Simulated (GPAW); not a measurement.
# In2Au (Fm-3m) in GPAW: equation of state with r2SCAN

Aim: the equation of state of In2Au with r2SCAN.

Everything below comes from runs of GPAW 26.7.0. Logs are shortened: lines on timing, memory, paths and dates and some standing lists are left out, and cuts for length are marked. The log counts tension as positive stress, the text compression.

### Step 1. The crystal as given

It takes space group Fm-3m (No. 225, cubic). Conventional cell: a = 6.502 Å, b = 6.502 Å, c = 6.502 Å, α = 90.00°, β = 90.00°, γ = 90.00°. Au (site symmetry m-3m) has 8 In at 2.82 Å as nearest neighbours. Around In (site symmetry -43m) lie 4 Au at 2.82 Å.

### Step 2. Equation of state, r2SCAN

File run.py:

```python
from ase import Atoms
from ase.eos import EquationOfState
from ase.io import Trajectory
from ase.units import GPa
from gpaw import GPAW, PW

atoms = Atoms(['Au', 'In', 'In'],
              cell=[[0.0, 3.251, 3.251],
                    [3.251, 0.0, 3.251],
                    [3.251, 3.251, 0.0]],
              scaled_positions=[[0.0, 0.0, 0.0],
                                [0.75, 0.75, 0.75],
                                [0.25, 0.25, 0.25]],
              pbc=True)

traj = Trajectory('eos.traj', 'w')
volumes, energies = [], []
for x in [0.94, 0.96, 0.98, 1.0, 1.02, 1.04, 1.06]:
    a = atoms.copy()
    a.set_cell(atoms.cell * x**(1 / 3), scale_atoms=True)
    calc = GPAW(mode=PW(600),
                xc='MGGA_X_R2SCAN+MGGA_C_R2SCAN',
                kpts={'size': (7, 7, 7), 'gamma': True},
                occupations={'name': 'fermi-dirac', 'width': 0.05},
                nbands=32,
                convergence={'density': 1e-05, 'energy': 1e-05},
                maxiter=150,
                txt=f'eos-{x:.2f}.txt')
    a.calc = calc
    energies.append(a.get_potential_energy(force_consistent=True))
    volumes.append(a.get_volume())
    p = -a.get_stress()[:3].mean() / GPa
    calc.write(f'eos-{x:.2f}.gpw')
    traj.write(a)
    print(f'{x:.2f} {volumes[-1]:10.4f} A^3 {energies[-1]:14.6f} eV {p:9.3f} GPa', flush=True)

v0, e0, B = EquationOfState(volumes, energies, eos='birchmurnaghan').fit()
print(f'V0 = {v0:.4f} A^3, E0 = {e0:.6f} eV, B0 = {B / GPa:.2f} GPa')
```

Potentials or basis: GPAW PAW data sets (gpaw-data 1.2.1), pw.

Command:

```sh
OMP_NUM_THREADS=1 python run.py
```

Log:

```text
__  _  _
 | _ |_)|_||  |
 |__||  | ||/\| - 26.7.0

Input parameters:
  mode=PW(ecut=600.0),
  convergence={'density': 1e-05, 'energy': 1e-05},
  kpts=MonkhorstPack(size=(7, 7, 7), gamma=True),
  maxiter=150,
  nbands=32,
  occupations=Occupations(name='fermi-dirac', width=0.05),
  xc=XC(name='MGGA_X_R2SCAN+MGGA_C_R2SCAN')

Diagonalizing LCAO Hamiltonian
Converting LCAO to pw mode

                      In

            In

       Au

Atoms  # Å, Bohr magnetons
|   | symbol |        x |        y |        z |    initial magnetic moments |
|---|--------|----------|----------|----------|-----------------------------|
| 0 |     Au | 0.000000 | 0.000000 | 0.000000 | ( 0.0000,  0.0000,  0.0000) |
| 1 |     In | 4.776952 | 4.776952 | 4.776952 | ( 0.0000,  0.0000,  0.0000) |
| 2 |     In | 1.592317 | 1.592317 | 1.592317 | ( 0.0000,  0.0000,  0.0000) |

Unit cell  # Å
| periodic |        x |        y |        z |  lengths |    angles |
|----------|----------|----------|----------|----------|-----------|
|      yes | 0.000000 | 3.184634 | 3.184634 | 4.503753 | 60.000000 |
|      yes | 3.184634 | 0.000000 | 3.184634 | 4.503753 | 60.000000 |
|      yes | 3.184634 | 3.184634 | 0.000000 | 4.503753 | 60.000000 |

Number of symmetries: 48
Symmetry operations  # r_c * U_cc + t_c -> r_c
|    | kind |            matrix            |
|----|------|------------------------------|
|  0 |  σ   |  1, 0, 0,  1, 0,-1,  1,-1, 0 |
|  1 |  C2  |  1, 0, 0,  1,-1, 0,  1, 0,-1 |
|  2 |  E   |  1, 0, 0,  0, 1, 0,  0, 0, 1 |
|  3 |  σ   |  1, 0, 0,  0, 0, 1,  0, 1, 0 |
|  4 |  C4  |  1, 0,-1,  1, 0, 0,  1,-1, 0 |
|  5 |  S6  |  1, 0,-1,  1,-1, 0,  1, 0, 0 |
|  6 |  σ   |  1, 0,-1,  0, 1,-1,  0, 0,-1 |
|  7 |  C3  |  1, 0,-1,  0, 0,-1,  0, 1,-1 |
|  8 |  S6  |  1,-1, 0,  1, 0, 0,  1, 0,-1 |
|  9 |  C4  |  1,-1, 0,  1, 0,-1,  1, 0, 0 |
| 10 |  C3  |  1,-1, 0,  0,-1, 1,  0,-1, 0 |
| 11 |  σ   |  1,-1, 0,  0,-1, 0,  0,-1, 1 |
| 12 |  σ   |  0, 1, 0,  1, 0, 0,  0, 0, 1 |
| 13 |  C4  |  0, 1, 0,  0, 1,-1, -1, 1, 0 |
| 14 |  C3  |  0, 1, 0,  0, 0, 1,  1, 0, 0 |
| 15 |  S6  |  0, 1, 0, -1, 1, 0,  0, 1,-1 |
| 16 |  C2  |  0, 1,-1,  1, 0,-1,  0, 0,-1 |
| 17 |  σ   |  0, 1,-1,  0, 1, 0, -1, 1, 0 |
| 18 |  S4  |  0, 1,-1,  0, 0,-1,  1, 0,-1 |
| 19 |  C4  |  0, 1,-1, -1, 1, 0,  0, 1, 0 |
| 20 |  C3  |  0, 0, 1,  1, 0, 0,  0, 1, 0 |
| 21 |  σ   |  0, 0, 1,  0, 1, 0,  1, 0, 0 |
| 22 |  S6  |  0, 0, 1,  0,-1, 1, -1, 0, 1 |
| 23 |  C4  |  0, 0, 1, -1, 0, 1,  0,-1, 1 |
| 24 |  S4  |  0, 0,-1,  1, 0,-1,  0, 1,-1 |
| 25 |  C3  |  0, 0,-1,  0, 1,-1,  1, 0,-1 |
| 26 |  C2  |  0, 0,-1,  0,-1, 0, -1, 0, 0 |
| 27 |  S6  |  0, 0,-1, -1, 0, 0,  0,-1, 0 |
| 28 |  S4  |  0,-1, 1,  1,-1, 0,  0,-1, 0 |
| 29 |  C4  |  0,-1, 1,  0, 0, 1, -1, 0, 1 |
| 30 |  C2  |  0,-1, 1,  0,-1, 0,  1,-1, 0 |
| 31 |  σ   |  0,-1, 1, -1, 0, 1,  0, 0, 1 |
| 32 |  C3  |  0,-1, 0,  1,-1, 0,  0,-1, 1 |
| 33 |  S6  |  0,-1, 0,  0, 0,-1, -1, 0, 0 |
| 34 |  S4  |  0,-1, 0,  0,-1, 1,  1,-1, 0 |
| 35 |  C2  |  0,-1, 0, -1, 0, 0,  0, 0,-1 |
| 36 |  C2  | -1, 1, 0,  0, 1, 0,  0, 1,-1 |
| 37 |  S6  | -1, 1, 0,  0, 1,-1,  0, 1, 0 |
| 38 |  S4  | -1, 1, 0, -1, 0, 1, -1, 0, 0 |
| 39 |  C3  | -1, 1, 0, -1, 0, 0, -1, 0, 1 |
| 40 |  S6  | -1, 0, 1,  0, 0, 1,  0,-1, 1 |
| 41 |  C2  | -1, 0, 1,  0,-1, 1,  0, 0, 1 |
| 42 |  C3  | -1, 0, 1, -1, 1, 0, -1, 0, 0 |
| 43 |  S4  | -1, 0, 1, -1, 0, 0, -1, 1, 0 |
| 44 |  C2  | -1, 0, 0,  0, 0,-1,  0,-1, 0 |
| 45 |  i   | -1, 0, 0,  0,-1, 0,  0, 0,-1 |
| 46 |  σ   | -1, 0, 0, -1, 1, 0, -1, 0, 1 |
| 47 |  C2  | -1, 0, 0, -1, 0, 1, -1, 1, 0 |

BZ-sampling:
  Number of BZ points: 343
  Number of IBZ points: 20

  Monkhorst-Pack size: [7, 7, 7]
  Monkhorst-Pack shift: [0, 0, 0]

K-points  # in reciprocal-cell coordinates
|     |                                coordinates |     weight |
|-----|--------------------------------------------|------------|
|   0 | (  0.00000000,   0.00000000,   0.00000000) | 0.00291545 |
|   1 | (  0.14285714,   0.14285714,   0.00000000) | 0.01749271 |
|   2 | (  0.14285714,   0.14285714,   0.14285714) | 0.02332362 |
|   3 | (  0.28571429,   0.14285714,   0.14285714) | 0.03498542 |
|   4 | (  0.28571429,   0.28571429,   0.00000000) | 0.01749271 |
|   5 | (  0.28571429,   0.28571429,   0.14285714) | 0.06997085 |
|   6 | (  0.28571429,   0.28571429,   0.28571429) | 0.02332362 |
|   7 | (  0.42857143,  -0.28571429,  -0.28571429) | 0.03498542 |
|   8 | (  0.42857143,   0.28571429,  -0.42857143) | 0.13994169 |
|   9 | (  0.42857143,   0.28571429,  -0.28571429) | 0.06997085 |
| ... |                                            |            |
|  19 | (  0.42857143,   0.42857143,   0.42857143) | 0.02332362 |

Plane wave coefficients: 2170
Cutoff: 600.0 eV

Spin-components: 1 (collinear spins)
Bands:           32
Projectors:      18
Spin-degeneracy: 2
Datatype:        complex128

Parallelization:
  kpt:    1
  domain: 1
  band:   1

Density:
  Valence electrons: 37.0
  Components: 1
  Grid points: [27 27 27]
  Charge: 0.0  # |e|

Potential:
  Grid points: [27 27 27]

species:
  Au:
    name:    Gold
    Z:       79.0
    valence: 11
    core:    68
    charge:  0.0  # [|e|]
    compensation charges:
      type: gauss
      rc: 0.42  # [Å]
      lmax: 2
    cutoffs:
      filter: 2.33  # [Å]
      core: 2.81  # [Å]
    projectors
    | kind |    occ | energy [eV] | rcut [Å] |
    |------|--------|-------------|----------|
    |   6s |  1.000 |      -5.728 |    1.323 |
    |   6p |  0.000 |      -0.775 |    1.323 |
    |   5d | 10.000 |      -6.891 |    1.323 |
    |    s |        |      21.484 |    1.323 |
    |    p |        |      26.436 |    1.323 |
    |    d |        |      20.321 |    1.323 |

    Using partial waves for Au as LCAO basis

  In:
    name:    Indium
    Z:       49.0
    valence: 13
    core:    36
    charge:  0.0  # [|e|]
    compensation charges:
      type: gauss
      rc: 0.36  # [Å]
      lmax: 2
    cutoffs:
      filter: 2.09  # [Å]
      core: 2.48  # [Å]
    projectors
    | kind |    occ | energy [eV] | rcut [Å] |
    |------|--------|-------------|----------|
    |   5s |  2.000 |      -8.203 |    1.185 |
    |   5p |  1.000 |      -2.521 |    1.244 |
    |   4d | 10.000 |     -18.629 |    1.148 |
    |    s |        |      19.008 |    1.185 |
    |    p |        |      24.691 |    1.244 |
    |    d |        |       8.583 |    1.148 |

    Using partial waves for In as LCAO basis

Reference energy: -836549.110430  # eV

eigensolver:
  PPCG
  Converge bands: occupied
  niter=2

density mixing:
  MSR1-Mixer
  Pratt-step length: 0.05
  Maximum mixing coefficient: 0.75
  Old densities: 10
  SVD Regularization: 0.005
  Good broyden scale: 1.0
  Trust region scale: 1.0
  Backstep threshold: 4.0
  History deletion threshold: 6.0
  Fourier metric: weight=20.0, sigma=0.015

occupation numbers:
  Fermi-Dirac:
    width: 0.0500  # eV

poisson solver:
  ecut: 4800.0  # eV

xc functional:
  name: MGGA_X_R2SCAN+MGGA_C_R2SCAN with 2 nearest neighbor stencil

convergence criteria:
[... 6 lines left out ...]
|iter     | |      energy | eigst |  dens |
|---------|-|-------------|-------|-------|
|iter:   1| |  -57.910003 | -0.02 |       |
|iter:   2| |  -54.187329 | -1.19 | -1.22 |
|iter:   3| |  -54.075692 | -2.33 | -1.29 |
|iter:   4| |  -54.034875 | -2.24 | -1.46 |
|iter:   5| |  -54.053395 | -2.67 | -1.86 |
|iter:   6| |  -54.054459 | -3.93 | -2.32 |
|iter:   7| |  -54.054936 | -4.30 | -2.67 |
|iter:   8| |  -54.054872 | -5.78 | -3.32 |
|iter:   9| |  -54.054864c| -6.20 | -3.64 |
|iter:  10| |  -54.054863c| -8.11c| -4.52 |
|iter:  11| |  -54.054863c| -8.28c| -5.12c|

Converged in 11 steps
Energy contributions relative to reference atoms: (reference = -836549.110430)

Energy contributions:
  Kinetic:          48.389052
  Coulomb:         -43.645406
  Zero:              0.398915
  External:          0.000000
  Xc:              -59.193865
  Entropy:          -0.007118
  Spinorbit:         0.000000
  ----------------------------
  Free energy:     -54.058422
  Extrapolated:    -54.054863

dipole moment: (-22.206259, -22.206259, -22.206259)  # |e|*Ang

Fermi level: 8.720
Eigenvalues  # (at kpt = [0.000, 0.000, 0.000])
| band index |      eig [eV] | occ [0-2] |
|------------|---------------|-----------|
|          0 |        -7.044 |     2.000 |
|        ... |               |           |
|          8 |        -6.243 |     2.000 |
|          9 |        -6.243 |     2.000 |
|         10 |        -2.397 |     2.000 |
|         11 |         2.230 |     2.000 |
|         12 |         2.230 |     2.000 |
|         13 |         2.230 |     2.000 |
[... 8 lines left out ...]
|         22 |        12.585 |     0.000 |
|         23 |        13.436 |     0.000 |
|        ... |               |           |
|         31 |        27.345 |     0.000 |

No gap
No difference between direct/indirect transitions

Stress tensor  # eV/Ang^3
|         x |         y |         z |
|-----------|-----------|-----------|
| -0.053764 |  0.000000 |  0.000000 |
|  0.000000 | -0.053764 |  0.000000 |
|  0.000000 |  0.000000 | -0.053764 |

# Writing to eos-0.94.gpw (mode='')
```

It took 12 min on 1 thread of Arm Neoverse V2, shared host; peak memory 1.4 GiB.

What came out:

```yaml
Equilibrium_volume: "23.75 Å³/atom (rough: see the caveat)"
Bulk_modulus: 64 GPa (rough)
```

Energy against volume, from the lowest point:
| volume (Å³/atom) | energy (meV/atom) |
| --- | --- |
| 21.532 | 52.93 |
| 21.990 | 31.48 |
| 22.448 | 16.28 |
| 22.907 | 6.41 |
| 23.365 | 1.16 |
| 23.823 | 0.00 |
| 24.281 | 2.16 |

Caveat: with these Cu and Au data sets, volumes or pressures lay over 1.5 % or 2 GPa off other programs in two to four cells of ten; the PAW data sets were made with another functional, which shifts forces and pressure a little. The run has no spin-orbit coupling, so splittings on Au are missing.
